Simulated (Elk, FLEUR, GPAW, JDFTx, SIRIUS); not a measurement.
# Fitting the PBEsol energy curve of Ge

```
CELL_PARAMETERS angstrom
0.00000 2.82891 2.82891
2.82891 0.00000 2.82891
2.82891 2.82891 0.00000
ATOMIC_POSITIONS crystal
Ge 0.75000 0.75000 0.75000
Ge 0.50000 0.50000 0.50000
```

The cell was scaled at fixed shape and fractions and run with SIRIUS, PseudoDojo 0.4.1 PBEsol standard (scalar relativistic), cutoff 1078 eV; PBEsol, k mesh 8 × 8 × 8 on the cell of 2 atoms, fermi-dirac occupations of 0.05 eV, no spin polarisation, no spin-orbit coupling. Energies are those that the program minimises, any entropy of the smearing included. For a metal such a mesh isn't converged to the digits shown.

```csv
V (Å³/atom),energy over the lowest row (meV/atom)
21.2807,25.38
21.7334,12.12
22.1862,3.88
22.6390,?
23.0918,0.00
23.5446,3.50
23.9973,10.18
```

Fit the third-order Birch-Murnaghan form, give V0, B0 and B′, and predict the energy left open.

With y = (V0/V)^(2/3), E = E0 + (9 V0 B0/16) [(y - 1)³ B′ + (y - 1)² (6 - 4y)]. Least squares through the rows shown give V0 = 22.8597 Å³/atom, E0 = -0.49 meV, B0 = 66.21 GPa (1 eV/Å³ = 160.218 GPa) and B′ = 4.76, with a largest miss of 0.03 meV. At V = 22.6390 the form with these constants gives -0.04 meV; the run gave 0.02 meV an atom. Other set-ups at this level, from all their volumes (Å³/atom, GPa): Elk, all-electron APW+lo, large basis: V0 22.857, B0 66.25; FLEUR, all-electron, FLAPW: V0 22.853, B0 66.47; GPAW, PAW data sets generated for this functional: V0 22.959, B0 67.17; JDFTx, PseudoDojo-SR-PBEsol-0.4.1-standard with smoothed tails: V0 22.861, B0 66.12. Measured volume: 22.64 Å³/atom at 298.15 K (COD entry, doi:10.1107/S0021889875010965), so the fit lies +1.0 % from it. Measured modulus: 75.8 GPa (arxiv:1908.00180), so the fit lies -12.7 % from it. The runs are for a static lattice.

The fit reproduces the omitted energy well within the scale of the curve, but that point lies between fitted volumes, so it tests interpolation only. The positive B′ reflects the usual anharmonicity: compression raises the repulsion between overlapping shells faster than stretching weakens the sp³ bonds.

Elk and FLEUR give nearly the same volume and modulus, so the pseudopotential is unlikely to cause the gap to experiment. That points to PBEsol, which probably underbinds the covalent network slightly. Zero-point motion and thermal expansion would normally enlarge and soften the lattice, so including them should widen both discrepancies. The excess volume accounts for only part of the low modulus: with the fitted B′, compression to the measured volume recovers less than half of the deficit. GPAW combines the largest volume with the highest modulus, which a shift along a common curve cannot explain; its data set may be responsible. A curve for the diamond structure alone says nothing about the pressure at which germanium transforms to β-tin.

Wall-clock times with 2 atoms in the input, where recorded: PBEsol equation of state in GPAW, 70 s on one thread of Arm Neoverse V1. The times give a sense of scale. The hosts were shared with other jobs, which can slow a run.
